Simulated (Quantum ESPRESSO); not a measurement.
Input of a Quantum ESPRESSO 7.5 run:

pw.in

```
&CONTROL
  calculation = 'scf'
  prefix = 'pwscf'
  outdir = './tmp'
  pseudo_dir = './pseudo'
  tprnfor = .true.
  tstress = .true.
  disk_io = 'nowf'
/
&SYSTEM
  ibrav = 0
  nat = 5
  ntyp = 3
  ecutwfc = 60
  ecutrho = 480
  nbnd = 31
  occupations = 'smearing'
  smearing = 'fd'
  degauss = 0.00367493
/
&ELECTRONS
  conv_thr = 1d-09
  electron_maxstep = 120
  mixing_beta = 0.5
/
ATOMIC_SPECIES
Ti    47.8670 ti_pbe_v1.4.uspp.F.UPF
Al    26.9815 Al.pbe-n-kjpaw_psl.1.0.0.UPF
N     14.0070 N.pbe-n-radius_5.UPF
CELL_PARAMETERS angstrom
   4.1170085867    0.0000000000    0.0000000000
   0.0000000000    4.1170085867    0.0000000000
   0.0000000000    0.0000000000    4.1170085867
ATOMIC_POSITIONS crystal
Ti     0.0000000000    0.5000000000    0.5000000000
Ti     0.5000000000    0.5000000000    0.0000000000
Ti     0.5000000000    0.0000000000    0.5000000000
Al     0.0000000000    0.0000000000    0.0000000000
N      0.5000000000    0.5000000000    0.5000000000
K_POINTS automatic
7 7 7 0 0 0
```

Potentials or basis: SSSP 1.3 efficiency PBE.

The run is started by

```console
$ OMP_NUM_THREADS=1 pw.x -in pw.in > pw.out
```

(1) Predict the band gap on the k mesh.

(2) Estimate the pressure.

Results:

(1) none (metal or under the smearing width).

(2) 1.0 GPa.

Cost: the PBE single point behind this (5 atoms in its input) took 66 s on one thread of Arm Neoverse V1. The host was shared, so the time is rough.
